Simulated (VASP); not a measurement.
Wanted: the native input for a VASP 6.6.1 run.

```
Task                   : single point
Functional             : r2SCAN
Potentials or basis    : VASP PAW PBE potentials, release 64 (Pd, Te)
Cutoff                 : 520 eV
k mesh                 : 7 × 7 × 5
Occupations            : gaussian, width 0.0101 eV
Spin                   : no spin polarisation
Dipole correction      : no
Further INCAR settings : ALGO = Normal; EDIFF = 1e-06; NBANDS = 18
```

The system is Te2Pd.

```
CELL_PARAMETERS angstrom
4.00948 0.00000 0.00000
-2.00474 3.47232 0.00000
0.00000 0.00000 5.09447
ATOMIC_POSITIONS crystal
Pd 0.00000 0.00000 0.00000
Te 0.33330 0.66670 0.25000
Te 0.66670 0.33330 0.75000
```

The input as run:

POSCAR

```
Te2Pd
1.0
    4.0094847400      0.0000000000      0.0000000000
   -2.0047423700      3.4723153200      0.0000000000
    0.0000000000      0.0000000000      5.0944744100
Pd Te
1 2
Direct
    0.0000000000      0.0000000000      0.0000000000
    0.3333000000      0.6667000000      0.2500000000
    0.6667000000      0.3333000000      0.7500000000
```

INCAR.step1

```
SYSTEM = Te2Pd
PREC     = Accurate       ! precision mode
ENCUT    = 520            ! plane-wave cutoff, eV
ISMEAR   = -5             ! smearing method
SIGMA    = 0.0101         ! smearing width, eV
LREAL    = .FALSE.        ! projectors in reciprocal space
LASPH    = .TRUE.         ! aspherical terms in the spheres
NELM     = 100            ! most SCF steps
LMAXMIX  = 4              ! l up to which the mixer works
NBANDS   = 18             ! bands
GGA      = PE             ! functional
ALGO     = Normal         ! electronic algorithm
EDIFF    = 1E-4           ! SCF threshold, eV
LWAVE    = .TRUE.         ! write WAVECAR
LCHARG   = .FALSE.        ! write CHGCAR
```

INCAR.step2

```
SYSTEM = Te2Pd
PREC     = Accurate       ! precision mode
ENCUT    = 520            ! plane-wave cutoff, eV
EDIFF    = 1E-6           ! SCF threshold, eV
ISMEAR   = 0              ! smearing method
SIGMA    = 0.0101         ! smearing width, eV
LREAL    = .FALSE.        ! projectors in reciprocal space
LASPH    = .TRUE.         ! aspherical terms in the spheres
NELM     = 100            ! most SCF steps
ALGO     = Normal         ! electronic algorithm
ISIF     = 2              ! what is computed and relaxed
LWAVE    = .FALSE.        ! write WAVECAR
LCHARG   = .FALSE.        ! write CHGCAR
LMAXMIX  = 4              ! l up to which the mixer works
METAGGA  = R2SCAN         ! meta-GGA
LMIXTAU  = .TRUE.       
LORBIT   = 10             ! projections on sites
NBANDS   = 18             ! bands
ISTART   = 1
```

KPOINTS

```
Automatic mesh
0
G
  7 7 5
  0 0 0
```

Potentials or basis: VASP PAW PBE potentials, release 64 (Pd, Te).

Run with:

```sh
$ cat potpaw_PBE.64/Pd/POTCAR potpaw_PBE.64/Te/POTCAR > POTCAR
$ cp INCAR.step1 INCAR
$ mpirun -np 1 vasp_std > vasp.out
$ cp INCAR.step2 INCAR
$ mpirun -np 1 vasp_std > vasp.out
```

Results of the run:

```
Pressure                                              : 8.1 GPa
Largest force                                         : 0.956 eV/Å
Band gap on the k mesh                                : none (metal or under the smearing width)
Valence electrons inside the program's atomic spheres : Pd 9.73; Te 3.39
```

Caveat: the PAW data sets were made with another functional, which shifts forces and pressure a little; tetrahedron occupations give inexact forces and stress in metals.

Run time: 2.7 min on 1 thread of Intel(R) Xeon(R) Platinum 8559C (Emerald Rapids), with other jobs on the host, peak memory 0.25 GiB.
